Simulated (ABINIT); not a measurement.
# SiF4 in ABINIT: convergence with k mesh

SiF4:

```
Si F
1.0
    -2.67526    2.67036    2.71876
     2.70237   -2.65545    2.73097
     2.67801    2.65820   -2.70385
Si F
1 4
Direct
  0.02589 0.02301 0.99208
  0.31780 0.32782 0.32649
  0.64140 0.99813 0.00890
  0.00477 0.94661 0.64376
  0.01241 0.71575 0.06516
```

The cell isn't the ideal one: all atoms moved at random.

* Program: ABINIT 10.8.3 (patched build)
* Task: single point
* Functional: PBEsol
* Potentials or basis: JTH PAW PBE v2.0
* Cutoff: 626 eV
* k mesh: 1 × 1 × 1
* Occupations: fermi-dirac, width 0.1 eV
* Spin: no spin polarisation

These are the settings of the first run; the series varies k mesh, with any setting tied to it.

Hardware: Arm Neoverse V2, on a shared host.

```
   k mesh  energy less the tightest run, at zero smearing (meV/atom)  pressure (GPa)  largest force (eV/Å)  gap on the mesh (eV)  SCF cycles  CPU time (s)
1 × 1 × 1                                                      62.60            4.41                 7.652                 6.668          16            20
2 × 2 × 2                                                       1.12            4.01                 7.566                 6.479          15            47
3 × 3 × 3                                                       0.01            3.98                 7.561                 6.548          16            78
4 × 4 × 4                                                       0.01            3.98                 7.561                 6.481          16           120
5 × 5 × 5                                                       0.00            3.98                 7.561                 6.507          16           200
6 × 6 × 6                                                       0.00            3.98                 7.561                 6.481          16           320
8 × 8 × 8                                                       0.00            3.98                 7.561                 6.481          16           710
9 × 9 × 9                                                       0.00            3.98                 7.561                 6.490          16           950
```

Against the tightest run, the energy stays within 1 meV/atom from 3 × 3 × 3 on; the pressure stays within 0.1 GPa from 2 × 2 × 2 on; the largest force stays within 0.005 eV/Å from 3 × 3 × 3 on; the gap on the mesh stays within 0.01 eV from 6 × 6 × 6 on. Meshes of other sizes hit other points, so gaps and Fermi surfaces needn't settle smoothly. The tightest run that finished is the yardstick and may itself not be fully converged.

Caveat, for the tightest run too: the atomic spheres overlap; the PAW data sets were made with another functional, which shifts forces and pressure a little; an odd mesh through Γ misses points on the zone boundary, where band edges often lie.
